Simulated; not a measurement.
**Run, Bi2Te2S**

input.yaml

```yaml
crystal:
  lattice:
    - [10.27368116, 0.0, 0.0]
    - [9.37303836, 4.20651052, 0.0]
    - [9.37303836, 2.0068388, 3.69693394]
  atoms:
    - { symbol: Bi, position: [0.392, 0.392, 0.392] }
    - { symbol: Bi, position: [0.608, 0.608, 0.608] }
    - { symbol: Te, position: [0.788, 0.788, 0.788] }
    - { symbol: Te, position: [0.212, 0.212, 0.212] }
    - { symbol: S, position: [0.0, 0.0, 0.0] }
  symmetry: { tolerance: 0.0003 }
kpoints:
  mp_grid: { grid: [7, 7, 7], shift: [0, 0, 0] }
magnetization:
  spin_polarized: false
scf:
  occupations: { method: methfessel_paxton, width: 0.0269 }
  lower_state_search: "off"
  max_iter: 200
hamiltonian:
  pseudopotentials: { kind: paw }
  xc: r2scan
basis:
  ecutwfc: 500
  fft_grid_basis: typed
output:
  forces: true
  stress: true
  eigenvalues: true
  bader: true
  populations: true
  elf: true
  write_potential: true
  volumetric_format: npy
  dos:
    e_range: [-12, 8]
    de: 0.05
    projected: { site_lists: { Bi: [Bi], S: [S], Te: [Te] } }
checkpoint:
  read: saved_state
```

The saved state is an earlier solution for the same cell, perhaps on another mesh. 

Excerpt of what it printed:

```
SCF iter   1: F=—  Δρ=4.83e-4  dr2=6.38e-4  dr2_τ=1.58e-4
SCF iter   2: F=—  S|Δr|=    0.00e0  Δρ=2.34e-4  dr2=1.39e-4  dr2_τ=7.96e-6
SCF iter   3: F=—  S|Δr|=    0.00e0  Δρ=1.33e-4  dr2=2.36e-5  dr2_τ=2.40e-6
SCF iter   4: F=—  S|Δr|=    0.00e0  Δρ=5.37e-5  dr2=4.48e-6  dr2_τ=2.66e-7
SCF iter   5: F=—  S|Δr|=    0.00e0  Δρ=1.01e-5  dr2=2.15e-7  dr2_τ=4.29e-9
SCF iter   6: F=-39719.0826 eV  S|Δr|=    0.00e0  Δρ=2.21e-6  dr2=1.16e-8  dr2_τ=6.95e-10
Free energy (F): -39719.0826 eV
Harris-Foulkes:  -39719.0826 eV  (|F-HF|=1.41e-9)
Internal energy: -39719.0826 eV  (E = F + TS)
E sigma→0 (E₀):  -39719.0826 eV
Fermi energy:    8.7016 eV
--- Per-component energies (eV) ---
  E_band       = -813.8889
  E_kinetic    = 1063.1113
  E_local      = -5861.5847  (includes V_loc(G=0)·N_el)
  E_nonlocal   = 533.2385
  E_hartree    = 2709.7008
  E_xc         = -602.9452
  E_vxc        = -629.0435  (∫ρ·V_xc dr)
  E_paw        = -31358.5563  (= ΣΔE_a)
  E_vpaw       = -1378.4413  (= ΣTr[D̂ρ^β])
  E_aug_tail   = -0.0006  (compensation charges beyond the density's cutoff)
  E_vtau       = 39.4311  (kinetic-family band-sum trace: ∫τ·v_τ [+ j·A + Jᵃ·Aᵃ] dr)
  E_ewald      = -6204.2575
  E_core_change = 2.2110  (= ΣΔE_core)
  E_smearing   = 0.0000  (= −TS)
--- Forces (eV/Å), atoms counted from 1 ---
  atom   1  Bi     0.5060     0.1083     0.0645
  atom   2  Bi    -0.5060    -0.1083    -0.0645
  atom   3  Te    -0.8778    -0.1879    -0.1118
  atom   4  Te     0.8778     0.1879     0.1118
  atom   5  S      0.0000     0.0000     0.0000
--- Stress (GPa, compression-positive) ---
       -2.0405      -0.1551      -0.0923
       -0.1551      -1.3491      -0.0198
       -0.0923      -0.0198      -1.3276
  P = ⅓ Tr σ = -1.5724 GPa (-15.724 kbar)
--- Bader charges: 5 sites ---
  site symbol  charge [e]  shift [e]
     0     Bi      0.9240     0.0000
     1     Bi      0.9240     0.0000
     2     Te     -0.4259     0.0000
     3     Te     -0.4259     0.0000
     4      S     -0.9962     0.0000
```

Origin: a database entry at a rescaled volume.

The run behind this (5 atoms in its input) took 1.8 min of wall time on one thread (processor not recorded). The program was a development build.
